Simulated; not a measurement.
## SnS: the effect of functional

SnS:

```
Sn S
1.0
     0.00000    2.90000    2.90000
     2.90000    0.00000    2.90000
     2.90000    2.90000    0.00000
Sn S
1 1
Cartesian
  2.9000 2.9000 2.9000
  0.0000 0.0000 0.0000
```

Measurements of this composition are mostly on another form, of space group No. 62.

Alike in all runs:

- Program: an electronic-structure code
- Task: band structure
- Potentials or basis: all-electron LAPW, scalar-relativistic
- Basis error allowed: 0.001 eV/atom
- k mesh: 8 × 8 × 8
- Occupations: fermi-dirac, width 0.05 eV
- Spin: no spin polarisation

```tsv
functional	cutoff	pressure (GPa)
PBE	181 eV (chosen from the basis error)	1.3
LDA	182 eV (chosen from the basis error)	-3.4
PBEsol	181 eV (chosen from the basis error)	?
r2SCAN	181 eV (chosen from the basis error)	0.2
```

Question: What does the run with functional PBEsol give?

Answer: Pressure -1.8 GPa.

Cost: 4 timed runs behind this (inputs of 2 atoms) took 8.5 to 10 s of wall time each, on one thread of Arm Neoverse V2. The hosts were shared, so the times are rough. The program was a development build.
